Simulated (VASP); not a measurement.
Here is a VASP 6.6.1 calculation.

INCAR

```
PREC     = Accurate       # precision mode
ENCUT    = 450            # plane-wave cutoff, eV
EDIFF    = 1E-7           # SCF threshold, eV
ISMEAR   = 0              # smearing method
SIGMA    = 0.02           # smearing width, eV
LREAL    = False          # projectors in reciprocal space
LASPH    = True           # aspherical terms in the spheres
NELM     = 60             # most SCF steps
ALGO     = Normal         # electronic algorithm
ISIF     = 2              # what is computed and relaxed
LWAVE    = False          # write WAVECAR
LCHARG   = False          # write CHGCAR
GGA      = PE             # functional
```

KPOINTS

```
regular mesh
0
Gamma
  5 5 5
```

POSCAR

```
HRh
1.0
    0.0000000000      2.0124788818      2.0124788818
    2.0124788818      0.0000000000      2.0124788818
    2.0124788818      2.0124788818      0.0000000000
Rh H
1 1
Direct
    0.0000000000      0.0000000000      0.0000000000
    0.5000000000      0.5000000000      0.5000000000
```

Potentials or basis: VASP PAW PBE potentials, release 64 (Rh_GW, H_GW).

Launch:

```sh
$ cat potpaw_PBE.64/Rh_GW/POTCAR potpaw_PBE.64/H_GW/POTCAR > POTCAR
$ mpirun -np 1 vasp_std > vasp.out
```

Estimate the band gap on the k mesh.

none (metal or under the smearing width).

Predict the pressure.

4.7 GPa.

Caveat: the k mesh is coarse (spacing up to 0.54 Å⁻¹), so the values aren't converged.

Time and hardware: the PBE single point behind this (2 atoms in its input) needed 4.5 s of wall time on one MPI rank of Intel Xeon Platinum 8488C (Sapphire Rapids). The host was shared with other jobs.
